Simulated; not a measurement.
**Ta: the effect of functional**

Crystal: Ta.

```
CELL_PARAMETERS angstrom
2.88091 0.00000 0.00000
-1.44045 2.49494 0.00000
0.00000 0.00000 5.13160
ATOMIC_POSITIONS crystal
Ta 0.33333 0.66667 0.25000
Ta 0.66667 0.33333 0.75000
```

This isn't the form of Ta at room conditions, which is bcc.

The cell isn't the ideal one: volume scaled by 0.98.

Alike in all runs:

```yaml
Program: an electronic-structure code
Task: single point
Potentials_or_basis: all-electron LAPW, scalar-relativistic
Cutoff: 257 eV (chosen from the basis error)
Basis_error_allowed: 0.001 eV/atom
k_mesh: 11 × 11 × 5
Occupations: fermi-dirac, width 0.05 eV
Spin: no spin polarisation
```

```csv
functional,pressure (GPa)
LDA,?
PBEsol,-3.7
r2SCAN,0.2
```

Question: What does the run with functional LDA give?

Answer: Pressure -8.5 GPa.

Timing: 3 timed runs behind this (inputs of 2 atoms) took 34 to 40 s of wall time each, on one thread of Arm Neoverse N1. The hosts were shared, so the times are rough. The program was a development build.
